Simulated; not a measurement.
## GaFe$_{3}$ (Pm-3m): electronic heat capacity from the density of states

The calculation used DFT PBEsol, scalar-relativistic, plane waves, PAW.

Plane waves to 420 eV, a k mesh through Γ of 12×12×12 on the computed 4-atom cell and Gaussian smearing (0.10 eV); collinear spin from starting moments 0 2.55 2.55 2.55 μB.

Relaxed cell: Pm-3m, a = 3.598 Å, b = 3.598 Å, c = 3.598 Å, α = 90.00°, β = 90.00°, γ = 90.00°, 4 atoms in the primitive cell. Whether it is the stable form of this composition wasn't checked.

The density of states at the Fermi level is 1.869 states/eV in the cell of 4 atoms (1 formula unit; both spins, tetrahedra on a 18×18×18 mesh). The run ends with a moment of 6.83 μB a cell (largest on a site 2.32 μB), and the figure is for this state; a paramagnetic sample can have a quite different one. Another magnetic order, if the compound takes it, can change N(E_F) and the shape of the cell a good deal.

Q: What Sommerfeld coefficient does this give?

A: Per formula unit N(E_F) = 1.869 states/eV. γ = (π²/3) k_B² N(E_F) N_A = 2.357 mJ/(mol K²) per state/eV, so γ = 4.4 mJ/(mol K²), a mole of formula units. This is the bare band result: a measured γ of the same phase and magnetic order is as a rule larger by a factor 1 + λ from phonons and spin fluctuations. N(E_F) at one energy is sensitive to the mesh where the density of states has sharp peaks.

Only parallel moments were tried here.

Only this magnetic start was tried.

Cost: 1 run of about 1.4 core-minutes, on Arm Neoverse V1 (shared hosts).